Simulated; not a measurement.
**SrH4N2, one structure, two calculations**

Cell: a Materials Project structure (computed, not necessarily an observed phase).

Space group I4_1/amd:1 (No. 141); a = 5.4675, c = 10.9956 Å.

```
site  Wyckoff  site symmetry       x       y       z
  Sr       4a           -4m2  0.0000  0.5000  0.2500
   H      16h            .m.  0.1471  0.5000  0.9541
   N       8e           2mm.  0.0000  0.5000  0.4881
```

One atom of each set is listed; the run and its k-mesh use a cell of 14 atoms with edges of 6.72, 6.72, 6.72 Å.

First run. Level of theory: DFT, PBE, plane waves and PAW, scalar-relativistic, 420 eV cutoff, Γ-centred 7×7×7 k-points, Fermi–Dirac smearing 0.02 eV.

```
site  V_zz (10²¹ V/m²)     η
  Sr             -3.92  0.00
   H              3.79  0.09
   N             -7.27  0.82
```

Second run. The same atoms and settings, except that the cutoff is 350 eV.

Task: What does the second run give?

Result: 

```json
{"site": "Sr", "V_zz": "-3.89", "η": "0.00", "change of V_zz": "+0.03"}
{"site": "H", "V_zz": "3.77", "η": "0.09", "change of V_zz": "-0.02"}
{"site": "N", "V_zz": "-7.17", "η": "0.82", "change of V_zz": "+0.10"}
```

The largest change of V_zz is on N, from -7.27 to -7.17. In per cent, |V_zz| changes by -1 on Sr, 0 on H, -1 on N (all sites that start above 0.5).

Without spin–orbit coupling (the program notes it for Sr) the gradients can shift by some per cent, and by up to a factor of two, as the program warns.
For the second run: The largest force is 0.3 eV/Å, so the atoms aren't at the calculated equilibrium and relaxing them would move these values.

Cost: of two timed runs behind this (inputs of 14 atoms), the shorter took 15 s of wall time and the longer 20 s, on one thread of Arm Neoverse V1. Launch command: `dft run input.yaml --threads 1 --pin off --max-ram 2560MiB --backend cpu --events-out ev --progress --plain --runs-dir out`. The hosts were shared with other jobs. The program was a development build.
